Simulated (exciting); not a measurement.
# SiC (Moissanite 3C) (F-43m) in exciting: settings compared

One crystal, SiC (Moissanite 3C), is run at these levels: PBEsol+TS, LDA; tasks: single point.

Program: exciting sodium. These are calculated values, not measurements. Logs are shortened: lines on timing, memory, paths and dates and some standing lists are left out, and cuts for length are marked.

### 1 The crystal as given

The structure is cubic, space group F-43m (No. 216). Conventional cell: a = 4.358 Å, b = 4.358 Å, c = 4.358 Å, α = 90.00°, β = 90.00°, γ = 90.00°. Si (site symmetry -43m) is surrounded by 4 C at 1.89 Å. C (site symmetry -43m) has 4 Si at 1.89 Å as nearest neighbours.

### 2 Single point, PBEsol+TS (volume scaled by 1.08)

Input file run_exciting.py:

```python
import subprocess
import xml.etree.ElementTree as ET
from ase.io import read
from ase.units import Bohr

atoms = read("SiC.cif")
rmt = {'Si': 2.0, 'C': 1.45}  # bohr
tasks = """
<groundstate do="fromscratch" ngridk="10 10 10" rgkmax="7.5" gmaxvr="14" lmaxapw="10" lmaxmat="10" lmaxvr="8" xctype="GGA_PBE_SOL" stype="Fermi Dirac" swidth="0.00036749" nempty="10" ValenceRelativity="iora*" epsengy="1e-05" epspot="1e-05" maxscl="60" tforce="true" outputlevel="high" vdWcorrection="TSvdW"/>
<properties>
  <TSvdW/>
</properties>
"""

root = ET.Element("input")
ET.SubElement(root, "title").text = "SiC"
structure = ET.SubElement(root, "structure", speciespath="./", tshift="false")
crystal = ET.SubElement(structure, "crystal", scale="1.0")
for vector in atoms.cell / Bohr:
    ET.SubElement(crystal, "basevect").text = " ".join(f"{x:.12f}" for x in vector)
symbols = atoms.get_chemical_symbols()
for element in dict.fromkeys(symbols):
    species = ET.SubElement(structure, "species", speciesfile=element + ".xml", rmt=str(rmt[element]))
    for symbol, position in zip(symbols, atoms.get_scaled_positions(wrap=False)):
        if symbol == element:
            ET.SubElement(species, "atom", coord=" ".join(f"{x:.12f}" for x in position))
root.extend(ET.fromstring("<tasks>" + tasks + "</tasks>"))
ET.indent(root)
ET.ElementTree(root).write("input.xml")
subprocess.run(["exciting_smp"], check=True)
```

Input file SiC.cif:

```cif
data_SiC
_cell_length_a 3.16164773
_cell_length_b 3.16164773
_cell_length_c 3.16164773
_cell_angle_alpha 60.00000000
_cell_angle_beta 60.00000000
_cell_angle_gamma 60.00000000
_space_group_name_H-M_alt 'P1'
_space_group_name_Hall 'P 1'
_space_group_IT_number 1
loop_
_space_group_symop_operation_xyz
'x,y,z'
loop_
_atom_site_label
_atom_site_type_symbol
_atom_site_symmetry_multiplicity
_atom_site_Wyckoff_symbol
_atom_site_fract_x
_atom_site_fract_y
_atom_site_fract_z
_atom_site_occupancy
Si1 Si 1 a 0.0000000000 0.0000000000 0.0000000000 1
C1 C 1 a 0.7500000000 0.7500000000 0.7500000000 1
```

Potentials or basis: all-electron LAPW+lo, shipped species files, valence relativity iora*.

Command:

```console
OMP_NUM_THREADS=1 python run_exciting.py
```

What it wrote:

```text
================================================================================
EXCITING SODIUM started
[... 10 lines left out ...]

 Lattice vectors (cartesian) :
      5.9746483161      0.0000000000      0.0000000000
      2.9873241580      5.1741972204      0.0000000000
      2.9873241580      1.7247324068      4.8782799223

 Reciprocal lattice vectors (cartesian) :
      1.0516410297     -0.6071652316     -0.4293306526
      0.0000000000      1.2143304632     -0.4293306526
      0.0000000000      0.0000000000      1.2879919577

 Unit cell volume                           :     150.8071880079
 Brillouin zone volume                      :       1.6448169130

 Species :    1 (Si)
     parameters loaded from                 :    Si.xml
     name                                   :    silicon
     nuclear charge                         :     -14.00000000
     electronic charge                      :      14.00000000
     atomic mass                            :   51196.73454000
     muffin-tin radius                      :       2.00000000
     # of radial points in muffin-tin       :     300

     atomic positions (lattice) :
       1 :   0.00000000  0.00000000  0.00000000

 Species :    2 (C)
     parameters loaded from                 :    C.xml
     name                                   :    carbon
     nuclear charge                         :      -6.00000000
     electronic charge                      :       6.00000000
     atomic mass                            :   21894.16673000
     muffin-tin radius                      :       1.45000000
     # of radial points in muffin-tin       :     250

     atomic positions (lattice) :
       1 :   0.75000000  0.75000000  0.75000000

 Total number of atoms per unit cell        :       2

 Spin treatment                             :    spin-unpolarised

 Number of Bravais lattice symmetries       :      48
 Number of crystal symmetries               :      24

 k-point grid                               :      10   10   10
 Total number of k-points                   :      73
 k-point set is reduced with crystal symmetries

 R^MT_min * |G+k|_max (rgkmax)              :       7.50000000
 Species with R^MT_min                      :       2 (C)
 Maximum |G+k| for APW functions            :       5.17241379
 Maximum |G| for potential and density      :      14.00000000
 Polynomial order for pseudochg. density    :       9

 G-vector grid sizes                        :      27    27    27
 Total number of G-vectors                  :    6879

 Maximum angular momentum used for
     APW functions                          :      10
     computing H and O matrix elements      :      10
     potential and density                  :       8
     inner part of muffin-tin               :       2

 Total nuclear charge                       :     -20.00000000
 Total electronic charge                    :      20.00000000
 Total core charge                          :      12.00000000
 Total valence charge                       :       8.00000000

 Effective Wigner radius, r_s               :       1.21646928

 Number of empty states                     :      10
 Total number of valence states             :      15

 Maximum Hamiltonian size                   :     372
 Maximum number of plane-waves              :     364
 Total number of local-orbitals             :       8

 Exchange-correlation type                  :      22
     PBEsol, Phys. Rev. Lett. 100, 136406 (2008)
     Generalised gradient approximation (GGA)

 Smearing scheme                            :    Fermi-Dirac
 Smearing width                             :       0.00036749

 Using multisecant Broyden potential mixing
[... 6 lines left out ...]
* Groundstate module started                                                   *
********************************************************************************
 Output level for this task is set to high

++++++++++++++++++++++++++++++++++++++++++++++++++++++++++++++++++++++++++++++++
[... 5 lines left out ...]
+ SCF iteration number :    1                                                  +
++++++++++++++++++++++++++++++++++++++++++++++++++++++++++++++++++++++++++++++++
 Total energy                               :      -328.03689136
 _______________________________________________________________
 Fermi energy                               :         0.25699306
 Kinetic energy                             :       327.55277574
 Coulomb energy                             :      -629.86473531
 Exchange energy                            :       -24.85140716
 Correlation energy                         :        -0.87352463
 Sum of eigenvalues                         :      -175.97548822
 Effective potential energy                 :      -503.52826396
 Coulomb potential energy                   :      -469.99602858
 xc potential energy                        :       -33.53223539
 Hartree energy                             :        99.72398056
 Electron-nuclear energy                    :      -669.44398969
 Nuclear-nuclear energy                     :       -60.14472617
 Madelung energy                            :      -394.86672102
 Core-electron kinetic energy               :         0.00000000

 DOS at Fermi energy (states/Ha/cell)       :         0.00000000

 Electron charges :
     core                                   :        12.00000000
     core leakage                           :         0.00398168
     valence                                :         8.00000000
     interstitial                           :         3.64566865
     charge in muffin-tin spheres :
                  atom     1    Si          :        11.58515462
                  atom     2     C          :         4.76917674
     total charge in muffin-tins            :        16.35433135
     total charge                           :        20.00000000
[... 573 lines left out ...]
 Electron charges :
     core                                   :        12.00000000
     core leakage                           :         0.00383840
     valence                                :         8.00000000
     interstitial                           :         3.85829423
     charge in muffin-tin spheres :
                  atom     1    Si          :        11.84242791
                  atom     2     C          :         4.29927786
     total charge in muffin-tins            :        16.14170577
     total charge                           :        20.00000000

 Estimated fundamental gap                  :         0.04810279
        valence-band maximum at    1      0.0000  0.0000  0.0000
     conduction-band minimum at   41      0.5000  0.5000  0.0000

 RMS change in effective potential (target) :  0.197764E-05  ( 0.100000E-04)
 Absolute change in total energy   (target) :  0.259086E-05  ( 0.100000E-04)
 Charge distance                   (target) :  0.111968E-06  ( 0.100000E-04)
 Abs. change in max-nonIBS-force   (target) :   0.00000      ( 0.500000E-04)

++++++++++++++++++++++++++++++++++++++++++++++++++++++++++++++++++++++++++++++++
| Convergency criteria checked for the last 2 iterations                       +
| Convergence targets achieved. Performing final SCF iteration                 +
++++++++++++++++++++++++++++++++++++++++++++++++++++++++++++++++++++++++++++++++
 Total energy                               :      -327.49194348
 _______________________________________________________________
 Fermi energy                               :         0.29129507
 Kinetic energy                             :       327.80708426
 Coulomb energy                             :      -629.68646555
 Exchange energy                            :       -24.71401415
 Correlation energy                         :        -0.88083368
 Sum of eigenvalues                         :      -175.63403468
 Effective potential energy                 :      -503.44111894
 Coulomb potential energy                   :      -470.08004509
 xc potential energy                        :       -33.36107384
 Hartree energy                             :        99.46169428
 Electron-nuclear energy                    :      -669.00343366
 Nuclear-nuclear energy                     :       -60.14472617
 Madelung energy                            :      -394.64644300
 Core-electron kinetic energy               :         0.00000000
 TS-vdW dispersion correction               :        -0.01771436

 DOS at Fermi energy (states/Ha/cell)       :         0.00000000

 Electron charges :
     core                                   :        12.00000000
     core leakage                           :         0.00383840
     valence                                :         8.00000000
     interstitial                           :         3.85829429
     charge in muffin-tin spheres :
                  atom     1    Si          :        11.84242808
                  atom     2     C          :         4.29927763
     total charge in muffin-tins            :        16.14170571
     total charge                           :        20.00000000

 Estimated fundamental gap                  :         0.04810276
        valence-band maximum at    1      0.0000  0.0000  0.0000
     conduction-band minimum at   41      0.5000  0.5000  0.0000

++++++++++++++++++++++++++++++++++++++++++++++++++++++++++++++++++++++++++++++++
+ Self-consistent loop stopped                                                 +
++++++++++++++++++++++++++++++++++++++++++++++++++++++++++++++++++++++++++++++++
 STATE.OUT is written

--------------------------------------------------------------------------------
- Writing atomic positions and forces                                          -
--------------------------------------------------------------------------------

 Atomic positions (lattice) :
 atom     1  Si  :     0.00000000    0.00000000    0.00000000
 atom     2   C  :     0.75000000    0.75000000    0.75000000

 Total atomic forces including IBS (cartesian) :
 atom     1  Si  :     0.00000000   -0.00000000   -0.00000000
 atom     2   C  :    -0.00000000    0.00000000    0.00000000

 Atomic force components including IBS (cartesian) :
 atom     1  Si  :    -0.00000000    0.00000000    0.00000000   HF force
                 :     0.00000000   -0.00000000   -0.00000000   core correction
                 :     0.00000000   -0.00000000    0.00000000   IBS correction
                 :     0.00000000   -0.00000000    0.00000000   TS-vdW force
 atom     2   C  :     0.00000000   -0.00000000   -0.00000000   HF force
                 :    -0.00000000    0.00000000    0.00000000   core correction
                 :    -0.00000000    0.00000000    0.00000000   IBS correction
                 :    -0.00000000    0.00000000   -0.00000000   TS-vdW force

********************************************************************************
* Groundstate module stopped                                                   *
********************************************************************************

================================================================================
| EXCITING SODIUM stopped                                                      =
================================================================================
```

Run time: 3.7 min. Hardware: 1 thread of Arm Neoverse V1, shared host; peak memory 0.12 GiB.

What came out:

```yaml
Free_energy: -8911.5098 eV
Band_gap_on_the_k_mesh: 1.31 eV, indirect (least direct gap 4.37 eV)
All_electrons_inside_the_program's_atomic_spheres: Si 11.84; C 4.30 (radii Si 2.0, C 1.45 bohr)
Dispersion_energy_per_atom: -0.241 eV
```



### 3 Single point, LDA

Input file input.xml:

```xml
<input>
  <title>SiC</title>
  <structure speciespath="./" tshift="false">
    <crystal scale="1">
      <basevect>0.000000000000 4.117713225560 4.117713225560</basevect>
      <basevect>4.117713225560 0.000000000000 4.117713225560</basevect>
      <basevect>4.117713225560 4.117713225560 0.000000000000</basevect>
    </crystal>
    <species speciesfile="Si.xml" rmt="1.96">
      <atom coord="0.000000000000 0.000000000000 0.000000000000"/>
    </species>
    <species speciesfile="C.xml" rmt="1.42">
      <atom coord="0.750000000000 0.750000000000 0.750000000000"/>
    </species>
  </structure>
  <groundstate do="fromscratch" ngridk="7 7 7" rgkmax="6.5" gmaxvr="14" lmaxapw="10" lmaxmat="10" lmaxvr="8" xctype="LDA_PW" stype="Gaussian" swidth="0.00036749" nempty="10" ValenceRelativity="iora*" epsengy="1e-05" epspot="1e-05" maxscl="60" tforce="true" outputlevel="low"/>
</input>
```

Potentials or basis: all-electron LAPW+lo, shipped species files, valence relativity iora*.

Command:

```console
OMP_NUM_THREADS=2 exciting_smp
```

Run time: 33 s. Hardware: 2 threads of AMD EPYC 7R43 (Zen 3), shared host; peak memory 0.12 GiB.

Results (log left out):

```
Free energy            : -8894.6786 eV
Band gap on the k mesh : 1.55 eV, indirect (least direct gap 4.64 eV)
```

Levels at points of the mesh, in eV from the valence-band top:
```
           k point  band 1  band 2  band 3  band 4  band 5  band 6  band 7  band 8
(0.00, 0.00, 0.00)  -15.32    0.00    0.00    0.00    6.27    7.19    7.19    7.19
```

Caveat: an odd mesh through Γ misses points on the zone boundary, where band edges often lie.

[end of part 1 of 2]
